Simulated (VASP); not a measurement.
Here is a VASP 6.6.1 calculation.

run.py

```python
from ase.calculators.vasp import Vasp
from ase.dft.bandgap import bandgap
from ase.io import read

atoms = read('FePt3.cif')
atoms.set_initial_magnetic_moments([0.0, 0.0, 0.0, 3.0])
calc = Vasp(
    directory='calc',
    xc='pbe',
    pp='PBE',
    setups='recommended',
    pp_version='54',
    prec='Accurate',
    encut=520,
    ediff=1e-07,
    ismear=0,
    sigma=0.02,
    lreal=False,
    lasph=True,
    nelm=150,
    algo='Fast',
    isif=2,
    lwave=False,
    lcharg=False,
    ispin=2,
    lorbit=11,
    lmaxmix=4,
    kpts=[7, 7, 7],
    gamma=True,
)
atoms.calc = calc

print('energy (eV):', atoms.get_potential_energy())
print('free energy (eV):', atoms.get_potential_energy(force_consistent=True))
print('forces (eV/A):')
print(atoms.get_forces())
print('stress (eV/A^3, Voigt):', atoms.get_stress())
print('Fermi level (eV):', calc.get_fermi_level())
print('moment (muB):', atoms.get_magnetic_moment())
print('site moments (muB):', atoms.get_magnetic_moments())
gap, top, bottom = bandgap(calc)
print('band gap (eV):', gap, 'from (spin, k, band)', top, 'to', bottom)
```

FePt3.cif

```cif
data_FePt3
_cell_length_a 3.86400000
_cell_length_b 3.86400000
_cell_length_c 3.86400000
_cell_angle_alpha 90.00000000
_cell_angle_beta 90.00000000
_cell_angle_gamma 90.00000000
_space_group_name_H-M_alt 'P1'
_space_group_name_Hall 'P 1'
_space_group_IT_number 1
loop_
_space_group_symop_operation_xyz
'x,y,z'
loop_
_atom_site_label
_atom_site_type_symbol
_atom_site_symmetry_multiplicity
_atom_site_Wyckoff_symbol
_atom_site_fract_x
_atom_site_fract_y
_atom_site_fract_z
_atom_site_occupancy
Pt1 Pt 1 a 0.5000000000 0.5000000000 0.0000000000 1
Pt2 Pt 1 a 0.5000000000 0.0000000000 0.5000000000 1
Pt3 Pt 1 a 0.0000000000 0.5000000000 0.5000000000 1
Fe1 Fe 1 a 0.0000000000 0.0000000000 0.0000000000 1
```

Potentials or basis: VASP PAW PBE potentials, release 54 (Pt, Fe).

Run with:

```sh
$ python run.py
```

Question: Predict the site moments.

Answer: Pt +0.40; Fe +3.23 μB.

Question: Estimate the net moment.

Answer: 4.47 μB per cell.

Spin-orbit coupling is left out, which matters for the levels of Pt.

The PBE single point behind this (4 atoms in its input) took 56 s of wall time on one MPI rank of Intel Xeon Platinum 8559C (Emerald Rapids). The host was shared with other jobs, which can slow a run.
